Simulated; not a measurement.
# AlGaP2 (P-4m2): reference runs

Aim: a first look at AlGaP2 with PBE, on the cell as given and on a disturbed one.

All numbers are computed with an electronic-structure code; they aren't measurements. Logs are shortened: lines on timing, memory, paths and dates and some standing lists are left out, and cuts for length are marked.

## (1) The structure

Symmetry: P-4m2, No. 115, tetragonal system. Conventional cell: a = 3.865 Å, b = 3.865 Å, c = 5.456 Å, α = 90.00°, β = 90.00°, γ = 90.00°. Around Ga (site symmetry -4m2) lie 4 P at 2.37 Å. P (site symmetry 2mm) is surrounded by 2 Al at 2.36 Å and 2 Ga at 2.37 Å. Al (site symmetry -4m2) is surrounded by 4 P at 2.36 Å.

The cell comes from a database or a generator and needn't be the stable form of this composition.

## (2) Single point, PBE

Contents of input.yaml:

```yaml
crystal:
  lattice:
    - [3.86549234, 0.0, 0.0]
    - [0.0, 3.86549234, 0.0]
    - [0.0, 0.0, 5.45560781]
  atoms:
    - { symbol: Ga, position: [0.0, 0.0, 0.0] }
    - { symbol: P, position: [0.5, 0.0, 0.7496088] }
    - { symbol: P, position: [0.0, 0.5, 0.2503912] }
    - { symbol: Al, position: [0.5, 0.5, 0.5] }
kpoints:
  mp_grid: { grid: [7, 7, 5] }
scf:
  occupations: { method: fermi_dirac, width: 0.05 }
hamiltonian:
  xc: pbe
  pseudopotentials: { kind: all_electron, lapw: { basis_error: 0.001 } }
output:
  forces: true
  stress: true
  eigenvalues: true
  populations: true
```

Potentials or basis: all-electron LAPW, scalar-relativistic.

Command:

```bash
$ dft run input.yaml --threads 2 --pin off --max-ram 6144MiB --backend cpu --events-out ev --progress --plain --runs-dir out
```

The program printed:

```text
Warning: RAYON_NUM_THREADS=2 ignored (pool sized by the plan → 2); use --threads N
Ga: projections on atomic orbitals take those of the free atom 1s2 2s2 2p6 3s2 3p6 3d10 4s2 4p1, of charge +0.00 (hamiltonian.pseudopotentials.projection_atoms)
P: projections on atomic orbitals take those of the free atom 1s2 2s2 2p6 3s2 3p3, of charge +0.00 (hamiltonian.pseudopotentials.projection_atoms)
Al: projections on atomic orbitals take those of the free atom 1s2 2s2 2p6 3s2 3p1, of charge +0.00 (hamiltonian.pseudopotentials.projection_atoms)
LAPW: plane waves up to 8.508 Å⁻¹, error target 1.0e-3 eV per atom; small_component_spin mean_spin; Al in spheres of 1.302 Å, 11 of its electrons in bands, Dirac shells []; P in spheres of 1.063 Å, 13 of its electrons in bands, Dirac shells []; Ga in spheres of 1.304 Å, 21 of its electrons in bands, Dirac shells [] (how accurate: hamiltonian.pseudopotentials.lapw.basis_error, Limitations)
Engine: dft, aarch64-unknown-linux-gnu
Pseudopotentials: kind: all_electron
Pseudopotential: Ga, LAPW, valence charge 21, lapw/all_electron/scalar/gaussian/Ga, Koelling and Harmon's equation, gaussian nucleus
Pseudopotential: P, LAPW, valence charge 13, lapw/all_electron/scalar/gaussian/P, Koelling and Harmon's equation, gaussian nucleus
Pseudopotential: Al, LAPW, valence charge 11, lapw/all_electron/scalar/gaussian/Al, Koelling and Harmon's equation, gaussian nucleus
Functional definition: PBE
  parameter kappa = 0.804
  parameter beta = 0.06672455060314922
  exchange = pbe_x(kappa = kappa, mu = beta*pi^2/3)
  correlation = pbe_c(beta = beta)
Crystal: 4 atoms, lattice volume = 81.518 Å³
Basis set: ecut = 275.7920550382793 eV, 855 PW (Γ), exchange–correlation at level 2
Bands: 35, of which v1, the nominal top of the filled ones, is band 29 counted from 1 (28 counted from 0)
Symmetry: 8 space group operations
Space group: P-4m2 (ITA 115), of the structure as read, at distance tolerance 4.3e-5 Å
k-points: 30 of 245 (time reversal used)
Non-local potential: Ga, projectors of the file, none
Non-local potential: P, projectors of the file, none
Non-local potential: Al, projectors of the file, none
Initial density: superposition of atomic densities (chi_scale 0.1, normalization cell, long waves kept (reshape's long-wave potential 0.01 eV rms))
Initial wavefunctions: plane waves of lowest kinetic energy (no species holds an atomic orbital)
Functional: x = pbe(κ = 0.804, μ = 0.2195149727645171), c = pbe(β = 0.06672455060314922)
iter 1 solved again at ethr=3.61e-3 eV; its pass at ethr=1.00e-1 eV (dr2=2.09e0 eV) is discarded
SCF iter   1: F=—  HF=-78128.040144 eV  |F-HF|=—  |Δ(HF+E_count)|=         —  Δρ=4.20e-2  dr2=2.09e0  ethr=3.61e-3  ⟨swp⟩=2.0  Hψ=7323  notcnv=0
preconditioner: auto → Resta (q_TF=auto, 2.578 Å⁻¹)  ε∞=3.7  [insulator: Δε(μ)=2.166 eV  Ē_g=12.681 eV  σ=0.050 eV  W_gap=1.00  n_scr=28 (ndim 8)  ℏωp=21.0 eV  f_vac=0.000  D(μ)=0.00/eV (n_scr^D=0)  ε∞_Penn≈3.7]
SCF iter   2: F=—  HF=-78127.525951 eV  |F-HF|=—  |Δ(HF+E_count)|=   5.14e-1  Δρ=2.24e-2  dr2=5.29e-1  ethr=3.61e-3  ⟨swp⟩=2.1  Hψ=2990  notcnv=0
SCF iter   3: F=—  HF=-78127.454068 eV  |F-HF|=—  |Δ(HF+E_count)|=   7.19e-2  Δρ=8.39e-3  dr2=8.23e-2  ethr=9.13e-4  ⟨swp⟩=2.0  Hψ=2989  notcnv=0
SCF iter   4: F=—  HF=-78127.422993 eV  |F-HF|=—  |Δ(HF+E_count)|=         —  Δρ=3.69e-3  dr2=1.81e-2  ethr=1.42e-4  ⟨swp⟩=2.0  Hψ=2990  notcnv=0
the basis was enlarged: its passes take 718.7 KiB over the memory plan, 2 of 2 planned eigensolver slots
SCF iter   5: F=—  HF=-78127.420678 eV  |F-HF|=—  |Δ(HF+E_count)|=   2.31e-3  Δρ=1.23e-3  dr2=1.96e-3  ethr=3.13e-5  ⟨swp⟩=2.0  Hψ=2836  notcnv=0
iter 6 solved again at ethr=2.28e-7 eV; its pass at ethr=3.39e-6 eV (dr2=1.32e-4 eV) is discarded
SCF iter   6: F=—  HF=-78127.422352 eV  |F-HF|=—  |Δ(HF+E_count)|=   1.67e-3  Δρ=3.40e-4  dr2=1.32e-4  ethr=2.28e-7  ⟨swp⟩=2.0  Hψ=5278  notcnv=0
SCF iter   7: F=—  HF=-78127.422547 eV  |F-HF|=—  |Δ(HF+E_count)|=   1.95e-4  Δρ=7.85e-5  dr2=5.84e-6  ethr=2.28e-7  ⟨swp⟩=3.0  Hψ=3049  notcnv=0
SCF iter   8: F=—  HF=-78127.422561 eV  |F-HF|=—  |Δ(HF+E_count)|=   1.44e-5  Δρ=1.55e-5  dr2=2.40e-7  ethr=1.01e-8  ⟨swp⟩=3.0  Hψ=3049  notcnv=0
SCF iter   9: F=-78127.422562 eV  HF=-78127.422562 eV  |F-HF|=5.15e-8  |Δ(HF+E_count)|=   4.51e-7  Δρ=5.32e-6  dr2=2.27e-8  ethr=4.14e-10  ⟨swp⟩=3.0  Hψ=3039  notcnv=0
SCF 1 converged in 9 iterations: F = -78127.422562 eV  dr2 = 2.27e-8
SCF converged after 9 iterations
Free energy (F): -78127.422562 eV
Harris-Foulkes:  -78127.422562 eV  (|F-HF|=5.15e-8)
Internal energy: -78127.422562 eV  (E = F + TS)
E sigma→0 (E₀):  -78127.422562 eV
Fermi energy:    8.155054 eV
--- Per-component energies (eV) ---
  E_band       = -3313.573282
  E_kinetic    = 79250.134958
  E_xc         = -3831.036799
  E_electrostatic = -153546.520721  (all electrons and nuclei)
  E_smearing   = -0.000000  (= −TS)
  E_closure    = 0.000000  (closes the sum)
  E_atoms      = -78107.976011  (free atoms, spherical and without spin; not in F)
  Σ components = -78127.422562   (vs F -78127.422562, Δ=0.00e0)
  Basis errors (estimates in eV, not in F): energy 3.5e-4 per atom: plane waves 3.1e-4 (1.8e-4 summed), levels above the bands 2.5e-45, relativity 1.5e-8, radial functions 4.3e-5, core shells 1.7e-11; eigenvalues (radial functions only) 1.4e-6; not estimated: angular momenta, meshes, grids; target (lapw.basis_error) 1.0e-3; muffin-tin radii Al 1.302 Å, P 1.063 Å, Ga 1.304 Å
--- Forces (eV/Å), atoms counted from 1 ---
  atom   1  Ga     0.00000000     0.00000000     0.00000000
  atom   2  P     -0.00000000     0.00000000    -0.05421605
  atom   3  P     -0.00000000     0.00000000     0.05421605
  atom   4  Al     0.00000000     0.00000000     0.00000000
  max |Σ_I F_I| component: 9.54e-18 eV/Å
--- Stress (GPa, compression-positive) ---
        2.015219       0.000000      -0.000000
        0.000000       2.015219       0.000000
       -0.000000       0.000000       2.048727
  P = ⅓ Tr σ = 2.0264 GPa (20.264 kbar)
--- Band table (eV; the first three rows and the last of 30) ---
  k-point 0: bands = ["-159.9191", "-159.9191", "-135.7746", "-110.4063", "-110.4063", "-110.3915", "-110.3915", "-110.3744", "-110.3744", "-95.2555", "-86.5072", "-86.5056", "-86.5056", "-56.7180", "-56.7180", "-56.7178", "-7.0209", "-6.9334", "-6.9334", "-6.8866", "-6.8563", "-4.6303", "-1.9780", "1.3515", "4.9615", "4.9615", "7.3036", "7.3451", "7.3451", "9.0326", "9.2057", "10.1761", "11.5688", "11.5711", "11.5711"]
  k-point 1: bands = ["-159.9191", "-159.9191", "-135.7746", "-110.4063", "-110.4063", "-110.3915", "-110.3915", "-110.3744", "-110.3744", "-95.2555", "-86.5072", "-86.5056", "-86.5056", "-56.7180", "-56.7180", "-56.7178", "-7.0227", "-6.9337", "-6.9337", "-6.8860", "-6.8563", "-4.4750", "-2.4317", "1.9740", "5.1112", "5.1112", "6.4123", "6.9704", "6.9704", "9.0407", "9.7911", "10.8797", "11.1765", "12.1400", "12.1400"]
  k-point 2: bands = ["-159.9191", "-159.9191", "-135.7746", "-110.4063", "-110.4063", "-110.3915", "-110.3915", "-110.3744", "-110.3744", "-95.2555", "-86.5072", "-86.5056", "-86.5056", "-56.7180", "-56.7180", "-56.7178", "-7.0254", "-6.9340", "-6.9340", "-6.8851", "-6.8562", "-4.0416", "-3.2255", "3.2449", "4.9547", "5.5359", "5.5359", "6.2509", "6.2509", "9.4559", "10.2787", "10.7472", "11.6329", "13.4267", "13.4267"]
  k-point 29: bands = ["-159.9191", "-159.9191", "-135.7746", "-110.4063", "-110.4063", "-110.3915", "-110.3915", "-110.3744", "-110.3744", "-95.2555", "-86.5072", "-86.5056", "-86.5056", "-56.7182", "-56.7182", "-56.7178", "-6.9943", "-6.9916", "-6.9045", "-6.8849", "-6.8621", "-2.0904", "-1.9882", "1.1705", "2.1993", "3.7288", "4.0073", "4.6842", "4.8819", "10.7107", "11.3852", "12.0447", "12.7640", "13.2063", "14.2043"]
--- Löwdin populations: 4 sites ---
  site symbol       q [e]
     0     Ga     30.8883
     1      P     15.1839
     2      P     15.1839
     3     Al     12.6369
  spilling = 0.001446 (of n_electrons = 74.000000)
```

Wall time 20 s (2 threads of Arm Neoverse V2, shared host); peak memory 0.41 GiB.

Results:

```yaml
Free_energy: -78127.4226 eV
Pressure: 2.0 GPa
Largest_force: 0.054 eV/Å
Band_gap_on_the_k_mesh: 1.63 eV, indirect (least direct gap 1.69 eV)
Loewdin_charges: Ga +0.11; P -0.18; Al +0.36 e
```

Forces in eV/Å, atoms in the order of the input:
```
Ga   0.000  0.000  0.000
P    0.000  0.000 -0.054
P    0.000  0.000  0.054
Al   0.000  0.000  0.000
```

Caveat: an odd mesh through Γ misses points on the zone boundary, where band edges often lie.

## (3) Single point, PBE (atoms moved at random, drawn with an rms of 0.05 Å)

input.yaml, as its differences from that of step 2:

```diff
@@ -6,6 +6,6 @@
   atoms:
-    - { symbol: Ga, position: [0.0, 0.0, 0.0] }
-    - { symbol: P, position: [0.5, 0.0, 0.7496088] }
-    - { symbol: P, position: [0.0, 0.5, 0.2503912] }
-    - { symbol: Al, position: [0.5, 0.5, 0.5] }
+    - { symbol: Ga, position: [0.007103, 0.007978, 0.00707] }
+    - { symbol: P, position: [0.498662, -0.012346, 0.749749] }
+    - { symbol: P, position: [-0.00444, 0.507853, 0.252238] }
+    - { symbol: Al, position: [0.505001, 0.506357, 0.498852] }
 kpoints:
```

Potentials or basis: all-electron LAPW, scalar-relativistic.

Command:

```bash
$ dft run input.yaml --threads 2 --pin off --max-ram 6144MiB --backend cpu --events-out ev --progress --plain --runs-dir out
```

It took 83 s on 2 threads of Arm Neoverse V2, shared host; peak memory 0.82 GiB.

It converged, with:

```yaml
Free_energy: -78127.3720 eV
Pressure: 2.2 GPa
Largest_force: 0.873 eV/Å
Band_gap_on_the_k_mesh: 1.46 eV, indirect (least direct gap 1.58 eV)
Loewdin_charges: Ga +0.11; P -0.19, -0.18; Al +0.36 e
```

Forces in eV/Å, atoms in the order of the input:
```
Ga  -0.282 -0.085 -0.449
P    0.269  0.813  0.171
P    0.408 -0.055  0.066
Al  -0.395 -0.674  0.211
```

Stress tensor (GPa, compression positive):
```
 1.83 -0.04 -1.09
-0.04  2.49  1.14
-1.09  1.14  2.24
```

Levels at points of the mesh, in eV from the valence-band top:
```csv
k point,band 25,band 26,band 27,band 28,band 29,band 30,band 31,band 32,band 33,band 34
"(0.00, 0.00, 0.00)",-2.50,-2.49,-0.27,-0.12,0.00,1.58,1.76,2.71,4.05,4.11
```

Caveat: an odd mesh through Γ misses points on the zone boundary, where band edges often lie.
